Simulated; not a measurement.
CuPd under pressure: fit and missing row

CuPd, Pm-3m, a = 2.980 Å. The structure is a COD entry; whether it is the stable form wasn't checked. The program: r2SCAN, PAW, 500 eV, Γ-centred 14×14×14 mesh on 2 atoms, Gaussian smearing 0.10 eV; no spin polarisation. Cell and atoms are relaxed at each pressure, and no other structure is tried, so the rows at high pressure may lie past a change of phase.

```tsv
V (Å³/atom)	P (GPa)
?	40.00
12.078	19.97
12.576	10.00
12.877	5.00
13.077	2.05
13.230	-0.02
13.390	-2.03
```

Problem. Take V0 = 13.230 Å³/atom, count pressures from its P0 = -0.02 GPa, fit the third-order Birch–Murnaghan form to the other rows, and predict the missing volume.

Solution. With the Eulerian strain f = ½[(V0/V)^(2/3) − 1] and y = (P − P0)/[3f(1 + 2f)^(5/2)], the form is the line y = B0 + 1.5 B0 (B0′ − 4) f. Rows (f, y): 0.03131, 182.8; 0.01719, 178.6; 0.00910, 175.8; 0.00389, 174.0; -0.00399, 171.3. Means f = 0.01150, y = 176.50; Σ(Δf)² = 0.0007284, ΣΔfΔy = 0.2380; the slope is their ratio. y = 172.7 + 326.7 f GPa, so B0 = 172.7 GPa and B0′ = 4 + 2 × (326.7)/(3 × 172.7) = 5.26. P = 40.00 GPa is met at f = 0.05417 (y = 190.40), so V = V0 (1 + 2f)^(−3/2) = 11.338 Å³/atom. The run gave 11.336 Å³/atom, so the fit is 0.002 Å³/atom too high, a small miss on the scale of the series. The form still works here, 91 % of the fitted range beyond its end.

Timing: 7 of the runs behind this (inputs of 2 atoms) took 30 to 54 s of wall time each (median 33 s), on one thread of Arm Neoverse N1 (where recorded). Of these: r2SCAN cell relaxation, 54 s. Launch command of the longest: `dft run input.yaml --threads 1 --pin off --max-ram 2560MiB --backend cpu --events-out ev --progress --plain --runs-dir out`. Some hosts were shared, so the times are rough. The program was a development build.
